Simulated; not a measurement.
# InAs (P6_3mc): relaxation of cell and atoms with HSEsol

Aim: the relaxation of cell and atoms of InAs with HSEsol.

Everything below comes from runs of the program. Logs are shortened: lines on timing, memory, paths and dates and some standing lists are left out, and cuts for length are marked.

## Step 1: Starting point

The structure is hexagonal, space group P6_3mc (No. 186). The conventional cell has a = 4.311 Å, b = 4.311 Å, c = 7.089 Å, α = 90.00°, β = 90.00°, γ = 120.00°. In (site symmetry 3m) has 4 As at 2.64 to 2.65 Å as nearest neighbours. As (site symmetry 3m) has 4 In at 2.64 to 2.65 Å as nearest neighbours.

Measurements of this composition are mostly on another form, of space group No. 216.

## Step 2: Relaxation of cell and atoms, HSEsol

input.yaml reads:

```yaml
crystal:
  lattice:
    - [4.3113997005, 0.0, 0.0]
    - [-2.1556998503, 3.7337816665, 0.0]
    - [0.0, 0.0, 7.08878558]
  atoms:
    - { symbol: In, position: [0.3333333333, 0.6666666667, 0.00058814] }
    - { symbol: In, position: [0.6666666667, 0.3333333333, 0.50058814] }
    - { symbol: As, position: [0.3333333333, 0.6666666667, 0.37491186] }
    - { symbol: As, position: [0.6666666667, 0.3333333333, 0.87491186] }
hamiltonian:
  xc:
    exchange: hjs_pbesol
    correlation: pbesol
    exx: { coeff: 0.25, omega: 0.207 }
  pseudopotentials: { kind: paw }
kpoints:
  mp_grid: { grid: [4, 4, 2] }
scf:
  occupations: { method: fermi_dirac, width: 0.05 }
output:
  forces: true
  stress: true
relax:
  f_tol: 0.01
  max_steps: 40
  cell: { stress_tol: 0.05 }
```

Potentials or basis: built-in PAW.

Command:

```
$ dft run input.yaml --threads 2 --pin off --max-ram 5632MiB --backend cpu --events-out ev --progress --plain --runs-dir out
```

Standard output:

```text
Warning: RAYON_NUM_THREADS=2 ignored (pool sized by the plan → 2); use --threads N
Engine: dft, aarch64-unknown-linux-gnu
Pseudopotentials: kind: paw
Pseudopotential: In, paw, valence charge 13, recommended cutoff 420 eV (normal), In.paw
Pseudopotential: As, paw, valence charge 15, recommended cutoff 420 eV (normal), As.paw
Functional definition: unnamed
  parameter a_1 = 0.25
  parameter omega_1 = 0.207/angstrom
  exchange = pbe_x(mu = 0.12345679012345678) + (-a_1)*hjs_pbesol_x_sr(omega_1) + a_1*exact_x_sr(omega_1)
  correlation = pbe_c(beta = 0.046)
Crystal: 4 atoms, lattice volume = 114.114 Å³
Basis set: ecut = 420 eV, 2237 PW (Γ), exchange–correlation on 60×60×96 points (8 copies of the dense FFT grid, shifted against one another)
Bands: 34, of which v1, the nominal top of the filled ones, is band 28 counted from 1 (27 counted from 0)
Symmetry: 12 space group operations
Space group: P63mc (ITA 186), of the structure as read, at distance tolerance 4.9e-5 Å
k-points: 8 of 32
Non-local potential: In, projectors of the file, l = 0: 2, l = 1: 2, l = 2: 2, l = 3: 2
Non-local potential: As, projectors of the file, l = 0: 2, l = 1: 2, l = 2: 3, l = 3: 1
PAW form: soft (Blöchl's): semilocal exchange-correlation on the pseudo side does not see the compensation charge
PAW frozen core: In, regenerated for the run's functional, and the local potential with it (the file was generated under x = pbe(κ = 0.804, μ = 0.2195149727645171), c = pbe(β = 0.06672455060314922))
PAW frozen core: As, regenerated for the run's functional, and the local potential with it (the file was generated under x = pbe(κ = 0.804, μ = 0.2195149727645171), c = pbe(β = 0.06672455060314922))
PAW one-centre angular grid: In, 590 points (default); XC on 64 Gauss nodes
PAW one-centre angular grid: As, 590 points (default); XC on 64 Gauss nodes
Initial density: superposition of atomic densities (neutral atoms: chi_scale 0, normalization atom), corrected by the library's trained network
Initial wavefunctions: pseudopotential atomic-orbital guess
Functional: x = pbesol(κ = 0.804, μ = 0.12345679012345678), c = pbesol(β = 0.046), warm-up for x = hjs_pbesol + 0.25 (exact − hjs_pbesol) at short range (ω = 0.207 Å⁻¹), c = pbesol(β = 0.046)
SCF iter   1: F=—  HF=-20677.511386 eV  |F-HF|=—  |Δ(HF+E_count)|=         —  Δρ=3.92e-3  dr2=3.00e-2  ethr=1.77e-3  ⟨swp⟩=9.5  Hψ=1187  notcnv=0
preconditioner: auto → none  [insulator: Δε(μ)=0.536 eV  Ē_g=13.842 eV  σ=0.050 eV  W_gap=0.55  n_scr=22 (ndim 8)  ℏωp=20.9 eV  f_vac=0.106  D(μ)=0.73/eV (n_scr^D=2)]
iter 2 solved again at ethr=1.99e-6 eV; its pass at ethr=5.36e-5 eV (dr2=1.12e-3 eV) is discarded
SCF iter   2: F=—  HF=-20677.501567 eV  |F-HF|=—  |Δ(HF+E_count)|=   9.82e-3  Δρ=1.14e-3  dr2=1.24e-3  ethr=1.99e-6  ⟨swp⟩=3.4  Hψ=1348  notcnv=0  defer=2
SCF iter   3: F=—  HF=-20677.501231 eV  |F-HF|=—  |Δ(HF+E_count)|=   3.36e-4  Δρ=4.61e-4  dr2=1.87e-4  ethr=1.99e-6  ⟨swp⟩=4.1  Hψ=743  notcnv=0  defer=2
SCF iter   4: F=—  HF=-20677.501290 eV  |F-HF|=—  |Δ(HF+E_count)|=   5.96e-5  Δρ=1.97e-4  dr2=3.04e-5  ethr=3.34e-7  ⟨swp⟩=3.4  Hψ=528  notcnv=0  defer=2
[... 193 lines left out ...]
Free energy (F): -20751.719119 eV
Frozen-core exchange: fock
Harris-Foulkes:  -20751.719119 eV  (|F-HF|=0.00e0)
Internal energy: -20751.718792 eV  (E = F + TS)
E sigma→0 (E₀):  -20751.718955 eV
Entropy (-TS):   -0.000327 eV (-0.082 meV/atom)
Fermi energy:    7.687373 eV
--- Per-component energies (eV) ---
  E_band       = -761.520278
  E_kinetic    = 693.891106
  E_local      = -6576.759974  (includes V_loc(G=0)·N_el)
  E_nonlocal   = -599.154898
  E_hartree    = 3182.418074
  E_xc         = -466.417319
  E_vxc        = -286.342783  (∫ρ·V_xc dr)
  E_exx        = -187.218068  (= α·E_x^exact, valence–valence)
  E_paw        = -11760.532558  (= ΣΔE_a)
  E_vpaw       = 16.446342  (= ΣTr[D̂ρ^β])
  E_aug_tail   = 0.000069  (compensation charges beyond the density's cutoff)
  E_ewald      = -5039.161794
  E_core_change = 1.216570  (= ΣΔE_core)
  E_smearing   = -0.000327  (= −TS)
  E_closure    = -0.000000  (closes the sum)
  Σ components = -20751.719119   (vs F -20751.719119, Δ=0.00e0)
--- Forces (eV/Å), atoms counted from 1 ---
  atom   1  In     0.00000000     0.00000000    -0.00623571
  atom   2  In     0.00000000    -0.00000000    -0.00623571
  atom   3  As    -0.00000000    -0.00000000     0.00624010
  atom   4  As     0.00000000     0.00000000     0.00624010
  max |Σ_I F_I| component: 8.77e-6 eV/Å
--- Stress (GPa, compression-positive) ---
       -0.009855      -0.000000      -0.000000
       -0.000000      -0.009855       0.000000
       -0.000000       0.000000       0.015874
  P = ⅓ Tr σ = -0.0013 GPa (-0.013 kbar)
--- Band table (eV; the first three rows and the last of 8) ---
  k-point 0: bands = ["-31.0527", "-31.0527", "-31.0459", "-31.0459", "-31.0458", "-31.0458", "-31.0358", "-31.0358", "-31.0357", "-31.0357", "-8.9110", "-8.7938", "-8.7844", "-8.7844", "-8.7622", "-8.7622", "-8.6660", "-8.6660", "-8.6438", "-8.6438", "-5.6952", "-4.0403", "1.0585", "6.2183", "6.2183", "7.3314", "7.4086", "7.4086", "7.9262", "8.6797"]
  k-point 1: bands = ["-31.0527", "-31.0527", "-31.0458", "-31.0458", "-31.0458", "-31.0458", "-31.0357", "-31.0357", "-31.0357", "-31.0357", "-8.8538", "-8.8538", "-8.7745", "-8.7745", "-8.7745", "-8.7745", "-8.6538", "-8.6538", "-8.6538", "-8.6538", "-5.0264", "-5.0264", "3.4201", "3.4201", "6.7477", "6.7477", "6.7477", "6.7477", "9.3104", "9.3104"]
  k-point 2: bands = ["-31.0526", "-31.0526", "-31.0459", "-31.0459", "-31.0458", "-31.0457", "-31.0358", "-31.0357", "-31.0357", "-31.0355", "-8.9370", "-8.8474", "-8.7747", "-8.7664", "-8.7384", "-8.7375", "-8.6744", "-8.6619", "-8.6558", "-8.6388", "-5.1000", "-3.6661", "1.2491", "3.7590", "4.1208", "5.3995", "6.5358", "6.7986", "9.8860", "10.0573"]
  k-point 7: bands = ["-31.0526", "-31.0526", "-31.0459", "-31.0459", "-31.0458", "-31.0458", "-31.0357", "-31.0357", "-31.0355", "-31.0355", "-8.9240", "-8.9240", "-8.7446", "-8.7446", "-8.7362", "-8.7362", "-8.6654", "-8.6654", "-8.6502", "-8.6502", "-3.8075", "-3.8075", "1.3664", "1.3664", "4.3692", "4.3692", "5.6543", "5.6543", "10.3703", "10.3703"]
  guard bands above this table: 4 of the run's 34 bands. The solve was not asked for them (output.publish_guard_bands: true or output.eigenvalues: true publishes all)
--- Relaxed structure (4 steps of the walk, 4 accepted, 1 SCFs on fresh bases) ---
  F+E_penalty+E_count = -20751.71911871 eV   max|allowed force component| = 6.238e-3 eV/Å   (the final SCF, on the basis selected at the relaxed cell)
  cell:  # Å, volume = 110.5456 Å³
    - [4.277445139234877, 2.8640139776022048e-11, 5.3496961083499985e-36]
    - [-2.138722569642242, 3.7043761538573485, -8.852145030738298e-36]
    - [8.795948245346492e-36, -1.1727930993795325e-35, 6.976572742033777]
  atoms:
    - { symbol: In, position: [0.3333333333333333, 0.6666666666666666, 0.000139464773142521] }
    - { symbol: In, position: [0.6666666666666667, 0.33333333333333326, 0.5001394647731425] }
    - { symbol: As, position: [0.3333333333333333, 0.6666666666666666, 0.37536053522685753] }
    - { symbol: As, position: [0.6666666666666667, 0.33333333333333326, 0.8753605352268574] }
```

Wall time 2.1 min (2 threads of Arm Neoverse V1, shared host); peak memory 1.1 GiB.

What came out:

```yaml
Free_energy: -20751.7191 eV
Relaxed_volume: 27.64 Å³/atom
Relaxed_cell: a = 4.277 Å, b = 4.277 Å, c = 6.977 Å, α = 90.00°, β = 90.00°, γ = 120.00°
Space_group_after_relaxing_to_0.05_Å: P6_3mc (No. 186)
Energy_gained_by_relaxing: 5.7 meV/atom
Ionic_steps: 5
Pressure_after_relaxing: 0.0 GPa
Largest_force_after_relaxing: 0.006 eV/Å
Band_gap_on_the_k_mesh: 0.52 eV, direct
```

Forces on the atoms (eV/Å):
```
In   0.000  0.000 -0.006
In   0.000  0.000 -0.006
As   0.000  0.000  0.006
As   0.000  0.000  0.006
```

The path:
```
step  energy change (eV)  largest force (eV/Å)  volume (Å³)
   1              0.0000                0.0108       114.11
   2             -0.0149                0.0064       108.43
   3             -0.0233                0.0052       110.69
   4             -0.0234                0.0062       110.55
   5             -0.0226                0.0062       110.55
```

Final structure:
```
CELL_PARAMETERS angstrom
4.27745 0.00000 0.00000
-2.13872 3.70438 0.00000
0.00000 0.00000 6.97657
ATOMIC_POSITIONS crystal
In 0.33333 0.66667 0.00014
In 0.66667 0.33333 0.50014
As 0.33333 0.66667 0.37536
As 0.66667 0.33333 0.87536
```

Caveat: the k mesh is coarse (spacing up to 0.44 Å⁻¹), so the values aren't converged, least of all with exact exchange; the plane-wave basis is chosen anew once the cell has moved, so the energies of steps on either side of that aren't comparable; spin-orbit coupling is left out, which moves the levels of the heavy elements; the PAW data sets come from PBE, with cores solved anew for the run's functional, which leaves a small shift of forces and pressure.
